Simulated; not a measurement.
Input and command of a calculation (plane waves; scalar-relativistic PAW potentials unless the input names others):

```yaml
crystal:
  lattice:
    - [3.7344246292, 0.0, 0.0]
    - [-1.8672123146, 3.2341065974, 0.0]
    - [0.0, 0.0, 6.59676255]
  atoms:
    - { symbol: Xx, position: [0.6666666667, 0.3333333333, 0.71722436] }
    - { symbol: "Y", position: [0.3333333333, 0.6666666667, 0.28277564] }
    - { symbol: S, position: [0.0, 0.0, 0.0] }
    - { symbol: O, position: [0.3333333333, 0.6666666667, 0.62951527] }
    - { symbol: O, position: [0.6666666667, 0.3333333333, 0.37048473] }
basis:
  ecutwfc: 420
kpoints:
  mp_grid: { grid: [9, 9, 4] }
hamiltonian:
  xc: lda
scf:
  occupations: { method: gaussian, width: 0.05 }
  max_iter: 100
output:
  forces: true
  eigenvalues: true
  stress: true
```

```bash
dft run input.yaml --threads 1 --pin off --max-ram 1228MiB --backend cpu --events-out ev --progress --plain --runs-dir out
```

Question: What will the program do with this input?

Answer: The program refuses it, because of an unknown element (crystal.atoms[0].symbol: "Y" → "Xx"). With the sound run's settings it is accepted.

Abridged log:
```
Error: YAML parse error: error: line 7 column 17: `Xx` is not an element symbol (H … Og, case-exact)
 --> <input>:7:17
  |
5 |     - [0.0, 0.0, 6.59676255]
6 |   atoms:
7 |     - { symbol: Xx, position: [0.6666666667, 0.3333333333, 0.71722436] }
  |                 ^ `Xx` is not an element symbol (H … Og, case-exact)
8 |     - { symbol: "Y", position: [0.3333333333, 0.6666666667, 0.28277564] }
9 |     - { symbol: S, position: [0.0, 0.0, 0.0] }
  |
```